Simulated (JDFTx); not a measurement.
InP:

```xyz
4
Lattice="4.1681 0.0000 0.0000 -2.0841 3.6097 0.0000 0.0000 0.0000 6.8400" Properties=species:S:1:pos:R:3 pbc="T T T"
In    0.0000    2.4065    0.0013
In    2.0841    1.2032    3.4213
P     0.0000    2.4065    2.5637
P     2.0841    1.2032    5.9837
```

Measurements of this composition are mostly on another form, of space group No. 216.

Base run:

```yaml
Program: JDFTx 1.7.0 (patched build)
Functional: PBE
Potentials_or_basis: PseudoDojo-SR-PBE-0.5-standard
Cutoff: 952 eV
Density_cutoff: 7619 eV
k_mesh: 7 × 7 × 4
Occupations: fermi-dirac, width 0.05 eV
Spin: no spin polarisation
```

Its results: band gap on the k mesh 0.65 eV, direct; pressure 1.8 GPa.

**Question.** The run is repeated on the same cell with these changes: functional from PBE to BLYP. What comes out?

**Answer.** Band gap on the k mesh 0.56 eV, direct; pressure 5.2 GPa.

BLYP binds less tightly than PBE, so the same cell stands under more pressure.

Caveats: the empty levels aren't tightly converged; spin-orbit coupling is left out, which moves the levels of the heavy elements; the potentials were made for another functional, which shifts forces and pressure (some runs).

Wall time of the runs with 4 atoms in the input: PBE single point, 4.8 min on one thread of Arm Neoverse V2; BLYP single point, 5.7 min on one thread of Arm Neoverse V1. Launch command: `jdftx -c 1 -i InP.in -o InP.out`. Each time covers all that its run computed. The hosts were shared, so the times are rough.
